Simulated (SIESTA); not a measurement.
Runs of SIESTA 5.4.2 on WO3. Symmetry: Pm-3m, No. 221, cubic system. Conventional cell: a = 3.806 Å, b = 3.806 Å, c = 3.806 Å, α = 90.00°, β = 90.00°, γ = 90.00°. Around W (site symmetry m-3m) lie 6 O at 1.90 Å. Around O (site symmetry 4/mmm) lie 2 W at 1.90 Å. The cell comes from a database or a generator and needn't be the stable form of this composition.

```tsv
task	level	potentials or basis	gap on the mesh (eV)	pressure (GPa)
band structure	PBEsol	PseudoDojo 0.4 standard (PBEsol files), DZP (energy shift 0.003 Ry; two zetas on semicore shells)	(c)	6.7
band structure	vdW-DF-cx	PseudoDojo 0.4 standard (PBE files), DZP (energy shift 0.003 Ry; two zetas on semicore shells)	0.40	(a)
band structure	BLYP	PseudoDojo 0.4 standard (PBE files), DZP (energy shift 0.003 Ry; two zetas on semicore shells)	(b)	17.2
band structure	LDA	PseudoDojo 0.4 standard (LDA files), DZP (energy shift 0.003 Ry; two zetas on semicore shells)	0.34	1.2
```

Alike in all rows: no spin polarisation; cell as given; k mesh 7 × 7 × 7; smearing fermi-dirac 0.05 eV; grid cutoff 800 Ry; energy shift 0.003 Ry.

Problem. Fill in the values left out.

Solution. (a) 8.4; (b) 0.45; (c) 0.37.

Caveats: short orbitals over semicore shells can move pressures by several GPa; spin-orbit coupling is left out, which moves the levels of the heavy elements; the basis of atomic orbitals isn't converged, which shifts pressures, moduli and gaps; the potentials were made for another functional, which shifts forces and pressure (some runs).

A k mesh can miss the band edges, and the runs leave out spin-orbit coupling on W.

Wall times with 4 atoms in the input: LDA band structure, 49 s; PBEsol band structure, 49 s; BLYP band structure, 81 s; vdW-DF-cx band structure, 2.9 min. They ran on one thread of AMD EPYC 7R43 (Zen 3) or Intel Xeon Platinum 8488C (Sapphire Rapids). Launch command of the longest: `siesta < WO3.fdf > WO3.out 2>&1`. This isn't a like-for-like benchmark. The hosts were shared, so the times are rough.
